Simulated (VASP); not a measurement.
A run of VASP 6.6.1 is set up as follows.

run.py

```python
from ase.calculators.vasp import Vasp
from ase.dft.bandgap import bandgap
from ase.io import read

atoms = read('ZrN.cif')
atoms.set_initial_magnetic_moments([0.5, 0.0])
calc = Vasp(
    directory='calc',
    xc='revpbe',
    pp='PBE',
    setups={'base': 'minimal', 'N': '_s'},
    prec='Accurate',
    encut=400,
    ediff=1e-07,
    ismear=0,
    sigma=0.01,
    lreal=False,
    lasph=True,
    nelm=60,
    algo='Normal',
    isif=2,
    lwave=False,
    lcharg=False,
    ispin=2,
    lorbit=11,
    nupdown=2,
    lmaxmix=4,
    ivdw=1,
    kpts=[10, 10, 10],
    gamma=True,
    nbands=20,
)
atoms.calc = calc

print('energy (eV):', atoms.get_potential_energy())
print('free energy (eV):', atoms.get_potential_energy(force_consistent=True))
print('forces (eV/A):')
print(atoms.get_forces())
print('stress (eV/A^3, Voigt):', atoms.get_stress())
print('Fermi level (eV):', calc.get_fermi_level())
print('moment (muB):', atoms.get_magnetic_moment())
print('site moments (muB):', atoms.get_magnetic_moments())
gap, top, bottom = bandgap(calc)
print('band gap (eV):', gap, 'from (spin, k, band)', top, 'to', bottom)
```

ZrN.cif

```cif
data_ZrN
_cell_length_a 3.25269119
_cell_length_b 3.25269119
_cell_length_c 3.25269119
_cell_angle_alpha 60.00000000
_cell_angle_beta 60.00000000
_cell_angle_gamma 60.00000000
_space_group_name_H-M_alt 'P1'
_space_group_name_Hall 'P 1'
_space_group_IT_number 1
loop_
_space_group_symop_operation_xyz
'x,y,z'
loop_
_atom_site_label
_atom_site_type_symbol
_atom_site_symmetry_multiplicity
_atom_site_Wyckoff_symbol
_atom_site_fract_x
_atom_site_fract_y
_atom_site_fract_z
_atom_site_occupancy
Zr1 Zr 1 a 0.4984120000 0.4971380000 0.5006770000 1
N1 N 1 a 0.0057690000 -0.0020080000 -0.0063500000 1
```

Potentials or basis: VASP PAW PBE potentials, release 64 (Zr_sv, N_s).

Launch:

```sh
$ python run.py
```

(1) Estimate the dispersion energy per atom.

(2) Predict the pressure.

(3) Predict the largest force.

## Answers

(1) -0.741 eV.

(2) 21.3 GPa.

(3) 0.157 eV/Å.

Caveat: the moment is held away from its start; the PAW data sets were made with another functional, which shifts forces and pressure a little; the total moment is fixed, so each spin has its own Fermi level.

Timing: the revPBE+D2 single point behind this (2 atoms in its input) took 3.8 min of wall time on one MPI rank of Intel Xeon Platinum 8488C (Sapphire Rapids). The host was shared with other jobs, which can slow a run.
